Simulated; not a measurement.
Theory: DFT PBE, scalar-relativistic, plane waves, PAW. All cells share a 420 eV cutoff and Γ-centred k meshes spaced at most about 0.3 Å⁻¹ (about 0.25 or finer for metals, 2π included). Spin is collinear in cells that carry moments; the others ran without spin or lost their moments.

All energies are static (0 K, no zero-point motion).

Two forms of Ni2GeO4 were relaxed alike.

A. (parallel moments up to 1.6 μB)

```cif
data_structure
_symmetry_space_group_name_H-M 'Fd-3m:1'
_symmetry_Int_Tables_number 227
_cell_length_a 8.3170
_cell_length_b 8.3170
_cell_length_c 8.3170
_cell_angle_alpha 90.000
_cell_angle_beta 90.000
_cell_angle_gamma 90.000
_cell_volume 575.31
loop_
_atom_site_label
_atom_site_type_symbol
_atom_site_symmetry_multiplicity
_atom_site_Wyckoff_symbol
_atom_site_fract_x
_atom_site_fract_y
_atom_site_fract_z
_atom_site_occupancy
Ge1 Ge 8 a 0.25000 0.25000 0.25000 1
Ni1 Ni 16 d 0.37500 0.87500 0.12500 1
O1 O 32 e 0.37414 0.87414 0.37414 1
```

B. (no moments)

```cif
data_structure
_symmetry_space_group_name_H-M 'Fd-3m:1'
_symmetry_Int_Tables_number 227
_cell_length_a 8.3081
_cell_length_b 8.3081
_cell_length_c 8.3081
_cell_angle_alpha 90.000
_cell_angle_beta 90.000
_cell_angle_gamma 90.000
_cell_volume 573.45
loop_
_atom_site_label
_atom_site_type_symbol
_atom_site_symmetry_multiplicity
_atom_site_Wyckoff_symbol
_atom_site_fract_x
_atom_site_fract_y
_atom_site_fract_z
_atom_site_occupancy
Ni1 Ni 16 d 0.37500 0.87500 0.12500 1
Ge1 Ge 8 a 0.25000 0.25000 0.25000 1
O1 O 32 e 0.12094 0.12094 0.37906 1
```

Problem. Which magnetic state is lower, and by how much?

Solution. A is lower, by 200 meV/atom. The two are one arrangement of atoms in two magnetic states, so this is the energy between those states, with the strain that each brings. A has the spinel type, space group Fd-3m (No. 227), 10.3 Å³/atom and a gap of 0.84 eV on its mesh; B has the spinel type, space group Fd-3m (No. 227), 10.2 Å³/atom and no gap. Origin: A, reached from a Materials Project cell, among other starts; B, invented.

Kohn–Sham gaps at this level usually fall short of measured ones. The magnetic state reached may not be the lowest. Cells relaxed within their symmetry can be saddle points.
